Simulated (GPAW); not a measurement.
Runs of GPAW 26.7.0 on MgSe. The structure is cubic, space group F-43m (No. 216). The conventional cell has a = 5.938 Å, b = 5.938 Å, c = 5.938 Å, α = 90.00°, β = 90.00°, γ = 90.00°. Around Se (site symmetry -43m) lie 4 Mg at 2.57 Å. Around Mg (site symmetry -43m) lie 4 Se at 2.57 Å. The cell comes from a database or a generator and needn't be the stable form of this composition.

```csv
task,level,cell,k mesh,cutoff (eV),smearing,maxiter,optimizer,fmax,max steps,convergence,mesh quality,gap on the mesh (eV),pressure (GPa),relaxed volume (Å³/atom)
relaxation of cell and atoms,PBE+D3M(BJ),relaxed,8 × 8 × 8,800,fermi-dirac 0.05 eV,150,BFGS,0.02 eV/Å,60,density=1e-05 forces=0.0001,not flagged,2.93,0.0,24.75
relaxation of cell and atoms,PBE,relaxed,8 × 8 × 8,800,fermi-dirac 0.05 eV,150,BFGS,0.02 eV/Å,60,density=1e-05 forces=0.0001,not flagged,(b),0.0,26.91
relaxation of cell and atoms,PBE+D3,relaxed,8 × 8 × 8,800,fermi-dirac 0.05 eV,150,BFGS,0.02 eV/Å,60,density=1e-05 forces=0.0001,not flagged,2.72,0.0,25.91
relaxation of cell and atoms,PBE+D3(op),relaxed,8 × 8 × 8,800,fermi-dirac 0.05 eV,150,BFGS,0.02 eV/Å,60,density=1e-05 forces=0.0001,not flagged,2.72,0.0,25.88
hybrid scf,SCAN0,as given,3 × 3 × 3,550,fermi-dirac 0.001 eV,40,-,-,-,-,coarse,4.72,-,-
relaxation of cell and atoms,PBE+D3(BJ)+ATM,relaxed,8 × 8 × 8,800,fermi-dirac 0.05 eV,150,BFGS,0.02 eV/Å,60,density=1e-05 forces=0.0001,not flagged,(a),0.0,25.94
relaxation of cell and atoms,PBE+D3(BJ),relaxed,8 × 8 × 8,800,fermi-dirac 0.05 eV,150,BFGS,0.02 eV/Å,60,density=1e-05 forces=0.0001,not flagged,2.73,0.0,25.84
```

Alike in all rows: potentials or basis GPAW PAW data sets (gpaw-data 1.2.1), pw; no spin polarisation.

Problem. Estimate the missing entries.

Solution. (a) 2.71; (b) 2.56.

Caveats: some runs use coarse meshes; the real-space grid changes only in steps as the cell moves (some runs); exact exchange converges slowly with the k mesh, and this mesh is small (some runs); the scaled meta-GGA exchange is a class typed in the script (some runs); the PAW data sets were made with another functional, which shifts forces and pressure a little (some runs).

A k mesh can miss the band edges, and the runs leave out spin-orbit coupling on Se.

Time and hardware: 7 timed runs behind this (inputs of 2 atoms) needed 47 s to 12 min of wall time each (median 47 s), on one thread of Arm Neoverse V1 or Arm Neoverse V2. For example: PBE+D3(BJ) cell relaxation, 47 s; PBE+D3 cell relaxation, 47 s; PBE cell relaxation, 50 s. Each time covers all that its run computed. The hosts were shared, so the times are rough.
